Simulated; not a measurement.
Two runs on Ba2N

The cell is COD entry 1535917, as deposited and not checked against the literature; nothing was relaxed.

First run: DFT, PBE, PAW with the program's default frozen-core files, scalar-relativistic.

Command: `dft run input.yaml --threads 1 --pin off --max-ram 4096MiB --backend cpu --events-out ev --progress --plain --runs-dir out` The run took 33 s on 1 thread of Arm Neoverse V1, with other jobs on the host, peak memory 0.47 GiB.

```yaml
crystal:
  lattice:
    - [1.9953990947, 1.1520442045, 7.35967]
    - [-1.9953990947, 1.1520442045, 7.35967]
    - [0.0, -2.3040884089, 7.35967]
  atoms:
    - { symbol: Ba, position: [0.2669, 0.2669, 0.2669] }
    - { symbol: Ba, position: [0.7331, 0.7331, 0.7331] }
    - { symbol: "N", position: [0.0, 0.0, 0.0] }
kpoints:
  mp_grid: { grid: [9, 9, 9] }
  band_path:
    path:
      - [0.0, 0.0, 0.0]
      - [0.5, 0.5, 0.5]
      - [0.8169979118, 0.1830020882, 0.5]
      - [0.5, -0.1830020882, 0.1830020882]
      - [0.5, 0.0, 0.0]
      - [0.0, 0.0, 0.0]
      - [0.3415010441, -0.3415010441, 0.0]
      - [0.6584989559, 0.0, 0.3415010441]
      - [0.5, 0.0, 0.5]
    npoints: 14
scf:
  occupations: { method: fermi_dirac, width: 0.02 }
hamiltonian:
  xc: pbe
  pseudopotentials: { kind: paw }
output:
  forces: true
  stress: true
  eigenvalues: true
  efg: { contact_densities: true }
  populations: true
  bader: true
  dos: { projected: true, de: 0.2, e_range: [-14, 8] }
  write_density: true
  write_potential: true
  elf: true
  volumetric_format: npy
```

Result: converged; pressure 1.20 GPa; largest force 0.161 eV/Å; 6 SCF iterations.

No spin–orbit coupling, which matters for the heavy atoms here.

The input is then changed:

```diff
@@ -26,5 +26,5 @@
 hamiltonian:
   xc: pbe
-  pseudopotentials: { kind: paw }
+  pseudopotentials: { kind: paw_fr }
 output:
   forces: true
@@ -33,9 +33,6 @@
   efg: { contact_densities: true }
   populations: true
-  bader: true
-  dos: { projected: true, de: 0.2, e_range: [-14, 8] }
-  write_density: true
-  write_potential: true
-  elf: true
-  volumetric_format: npy
+magnetization:
+  noncollinear: true
+  spin_orbit: true
```

Question: Predict the outcome of the changed run.

Answer: It converged; pressure 1.18 GPa; largest force 0.161 eV/Å; 9 SCF iterations.
